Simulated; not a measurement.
**Electric field gradients in NaScSi₂O₆**

The cell is a Materials Project structure (computed, not necessarily an observed phase), taken as it stands.

```yaml
crystal:
  lattice:
    - [4.99930, -4.57723, 0.00000]
    - [4.99930, 4.57723, 0.00000]
    - [-1.63995, 0.00000, 5.16735]
  atoms:
    - { symbol: Na, position: [0.69974, 0.30026, 0.75000] }
    - { symbol: Na, position: [0.30026, 0.69974, 0.25000] }
    - { symbol: Sc, position: [0.10557, 0.89443, 0.75000] }
    - { symbol: Sc, position: [0.89443, 0.10557, 0.25000] }
    - { symbol: Si, position: [0.62291, 0.79626, 0.75525] }
    - { symbol: Si, position: [0.79626, 0.62291, 0.25525] }
    - { symbol: Si, position: [0.20374, 0.37709, 0.74475] }
    - { symbol: Si, position: [0.37709, 0.20374, 0.24475] }
    - { symbol: O, position: [0.64676, 0.65480, 0.97578] }
    - { symbol: O, position: [0.34520, 0.35324, 0.52422] }
    - { symbol: O, position: [0.35324, 0.34520, 0.02422] }
    - { symbol: O, position: [0.65480, 0.64676, 0.47578] }
    - { symbol: O, position: [0.39273, 0.88643, 0.69603] }
    - { symbol: O, position: [0.11357, 0.60727, 0.80397] }
    - { symbol: O, position: [0.60727, 0.11357, 0.30396] }
    - { symbol: O, position: [0.88643, 0.39273, 0.19603] }
    - { symbol: O, position: [0.96059, 0.80300, 0.35449] }
    - { symbol: O, position: [0.19700, 0.03941, 0.14551] }
    - { symbol: O, position: [0.03941, 0.19700, 0.64551] }
    - { symbol: O, position: [0.80300, 0.96059, 0.85449] }
```

Sites (sets of like atoms) are named by element and the number of their first atom in this list.

Level of theory: DFT, r2SCAN, plane waves and PAW, scalar-relativistic, 500 eV cutoff, Γ-centred 3×3×4 k-points, Fermi–Dirac smearing 0.02 eV.

V_zz is the principal component of the electric field gradient with the largest magnitude, η = (V_xx − V_yy)/V_zz and C_Q = eQV_zz/h. Directions are in the Cartesian axes of the cell vectors above, for the atom listed; none is given where the gradient is under 0.02 or η is above 0.95.

```
site  first atom                                                      first shell  V_zz (10²¹ V/m²)     η  direction of V_zz (x, y, z)
  Na           1                                               6 O at 2.44–2.50 Å              1.30  0.40              0.91 0.00 -0.41
  Sc           3                                               6 O at 2.03–2.23 Å              1.10  0.42              -0.48 0.00 0.88
  Si           5                                               4 O at 1.61–1.67 Å             -3.18  0.12             -0.65 0.69 -0.32
  O9           9             2 Si at 1.67 Å, angle 141°; also 2 Na at 2.48–3.01 Å              9.24  0.13             -0.26 -0.45 0.85
 O13          13  1 Si at 1.61 Å, 1 Sc at 2.03 Å, angle 149°; also 1 Na at 2.44 Å              5.50  0.12             -0.48 0.85 -0.21
 O17          17         1 Si at 1.64 Å, 2 Sc at 2.13–2.23 Å; also 1 Na at 2.50 Å              5.34  0.30               0.92 0.14 0.37
```

At O9 V_zz runs parallel to the line that joins its two neighbours (within 4°). At O13 V_zz points along the shorter of its two bonds, to Si (within 7°). At O17 V_zz points along its shortest bond, to Si (within 7°).

At this cell the r2SCAN pressure is -5 GPa, so with r2SCAN the cell would shrink if it were relaxed. The entry's cell may itself be off. The largest force is 0.4 eV/Å, so the atoms aren't at the calculated equilibrium and relaxing them would move these values.

Timing: the run behind this (20 atoms in its input) took 64 s (wall time) on one thread of Arm Neoverse V1. Command: `dft run input.yaml --threads 1 --pin off --max-ram 2560MiB --backend cpu --events-out ev --progress --plain --runs-dir out`. The host was shared, so the time is rough. The program was a development build.
